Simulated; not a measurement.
## Magnetic and orbital states of NiP2

System: NiP2, an experimental structure (space group C2/c); the cell holds 6 atoms. Source: COD entry 1537575; the sample's temperature and pressure aren't taken into account, and it need not be the stable phase.

```
Ni P
1.0
     3.18300   -2.80750    0.00000
     3.18300    2.80750    0.00000
    -2.77813    0.00000    4.89861
Ni P
2 4
Direct
  0.50000 0.00000 0.00000
  0.00000 0.50000 0.50000
  0.91630 0.68610 0.16370
  0.31390 0.08370 0.33630
  0.08370 0.31390 0.83630
  0.68610 0.91630 0.66370
```

Numbers behind element symbols give the atom's place in this list.

Computed with an electronic-structure code, DFT, PBE+U, PAW, plane waves, scalar-relativistic.

* Hubbard term (Dudarev form): U − J = 6.2 eV on Ni d, on Löwdin-orthonormalised all-electron atomic orbitals
* Plane-wave cutoff: 420 eV
* k-point mesh: 5×5×4 (Γ-centred)
* Occupations: Fermi–Dirac smearing, 0.05 eV

Machine: 2 threads of x86-64 server CPU, on a shared host.

In a plain SCF nothing is tried after convergence.

State 1 (lowest found): non-magnetic, a gap of 0.99 eV on the k-mesh. Reached from:
- parallel moments, plain SCF [Ni1 2.00, Ni2 2.00 μB]: 15 iterations, 28 s
- opposed moments +-, plain SCF [Ni1 2.00, Ni2 -2.00 μB]: 16 iterations, 42 s
- parallel moments scaled by 1.5, plain SCF [Ni1 3.00, Ni2 3.00 μB]: 21 iterations, 33 s
- no spin polarisation: 11 iterations, 13 s
- spin on, no moments given (the program may seed its own), plain SCF: 15 iterations, 21 s

Distinct self-consistent solutions found: 1, from 5 converged runs. Spin polarisation gains nothing here: every starting moment dies out. The search isn't exhaustive: larger magnetic cells and non-collinear orders weren't tried.

Time and hardware: 5 timed runs behind this (inputs of 6 atoms) needed 13 to 42 s of wall time each (median 28 s), on 2 threads (processor not recorded). The program was a development build.
